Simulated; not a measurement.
Bands of TlI

```xyz
2
Lattice="4.2382 0.0000 0.0000 0.0000 4.2382 0.0000 0.0000 0.0000 4.2382" Properties=species:S:1:pos:R:3 pbc="T T T"
Tl    0.0000    0.0000    0.0000
I     2.1191    2.1191    2.1191
```

Atoms are numbered in the order listed.

The cell is the one relaxed in the Materials Project (mp-23197), not relaxed further here; entries there can be hypothetical.

Spin–orbit coupling is left out, though it moves levels of the heavy atoms by tenths of an eV or more.

Computed with an electronic-structure code, DFT, r2SCAN, all-electron LAPW, scalar-relativistic.

Numerical set-up: a Γ-centred 6×6×6 k mesh, Fermi–Dirac smearing of 0.01 eV, basis error target 0.5 meV/atom, no spin polarisation.

Points in fractions of the reciprocal vectors of this cell: Γ (0, 0, 0), X (0, 0.5, 0), M (0.5, 0.5, 0), R (0.5, 0.5, 0.5). The path joins them by straight lines in the order Γ–X–M–Γ–R–X–R–M; legs that retrace an earlier one aren't tabulated. Energies are in eV from the top of the valence band.

Task: Is there a gap?

Result: 2.06 eV.

Task: List the levels between -20 and 6.5 eV at the symmetry points.

Result: 
Γ: -11.98, -10.69 (×2), -10.59 (×3), -4.40, -0.94 (×3), 6.33 (×2)
X: -11.64, -10.69, -10.62 (×2), -10.62, -10.59, -5.52, -0.37 (×2), -0.09, 2.38, 5.14 (×2)
M: -11.60, -10.65, -10.61 (×2), -10.56, -10.41, -4.14, -2.69 (×2), -0.22, 5.11 (×2), 6.43
R: -11.21, -10.66 (×3), -10.56 (×2), -3.44, -1.73 (×3), 2.06 (×3)

Kohn–Sham gaps of semilocal functionals usually fall short of measured ones.

Cost: the run behind this (2 atoms in its input) took 13 s of wall time on one thread (processor not recorded). The program was a development build.
